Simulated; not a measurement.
GeSe:

```xyz
8
Lattice="10.7900 0.0000 0.0000 0.0000 3.8200 0.0000 0.0000 0.0000 4.3800" Properties=species:S:1:pos:R:3 pbc="T T T"
Se    1.5969    0.9550    2.2031
Se    6.9919    0.9550    4.3669
Se    3.7981    2.8650    0.0131
Se    9.1931    2.8650    2.1769
Ge    9.4844    0.9550    0.4643
Ge    4.0894    0.9550    1.7257
Ge    6.7006    2.8650    2.6543
Ge    1.3056    2.8650    3.9157
```

- Program: an electronic-structure code
- Task: relaxation of cell and atoms
- Functional: BLYP
- Dispersion: D4
- Potentials or basis: built-in PAW
- Cutoff: 420 eV (not typed: the program's choice for these potentials)
- k mesh: 3 × 7 × 6
- Occupations: fermi-dirac, width 0.05 eV
- Spin: no spin polarisation

At the start: volume 22.57 Å³/atom.

Q: How do energy, volume and symmetry change on relaxing?

A: It ends after 8 steps and the volume is 25.70 Å³/atom (+13.9 %); space group Pnma (No. 62, to 0.05 Å).

The path:
| step | energy change (eV) | largest force (eV/Å) | volume (Å³) |
| --- | --- | --- | --- |
| 1 | 0.0000 | 0.3043 | 180.53 |
| 2 | -0.1071 | 0.3978 | 201.96 |
| 3 | -0.1813 | 0.0676 | 203.14 |
| 4 | -0.1877 | 0.0489 | 204.84 |
| 5 | -0.1900 | 0.0172 | 206.16 |
| 6 | -0.1913 | 0.0122 | 205.29 |
| 7 | -0.1915 | 0.0030 | 205.61 |
| 8 | -0.1961 | 0.0035 | 205.61 |

Final structure:
```cif
data_structure
_symmetry_space_group_name_H-M 'P 1'
_symmetry_Int_Tables_number 1
_cell_length_a 11.2610
_cell_length_b 3.9891
_cell_length_c 4.5771
_cell_angle_alpha 90.000
_cell_angle_beta 90.000
_cell_angle_gamma 90.000
_cell_volume 205.61
loop_
_atom_site_label
_atom_site_type_symbol
_atom_site_fract_x
_atom_site_fract_y
_atom_site_fract_z
_atom_site_occupancy
Se1 Se 0.14475 0.25000 0.49633 1
Se2 Se 0.64475 0.25000 0.00367 1
Se3 Se 0.35525 0.75000 0.99633 1
Se4 Se 0.85525 0.75000 0.50367 1
Ge1 Ge 0.87491 0.25000 0.11520 1
Ge2 Ge 0.37491 0.25000 0.38480 1
Ge3 Ge 0.62509 0.75000 0.61520 1
Ge4 Ge 0.12509 0.75000 0.88480 1
```

Caveat: the plane-wave basis is chosen anew once the cell has moved, so the energies of steps on either side of that aren't comparable; the volume moved by +14 % from the deposited cell, more than functionals usually miss; the PAW data sets come from PBE, with cores solved anew for the run's functional, which leaves a small shift of forces and pressure.

The BLYP+D4 cell relaxation behind this (8 atoms in its input) took 96 s of wall time on 4 threads of Intel Xeon at 2.7 GHz, with a peak memory of 0.9 GiB. The command was `dft run input.yaml --threads 4 --pin off --max-ram 11264MiB --backend cpu --events-out ev --progress --plain --runs-dir out`. The host was shared, and the program was a development build.
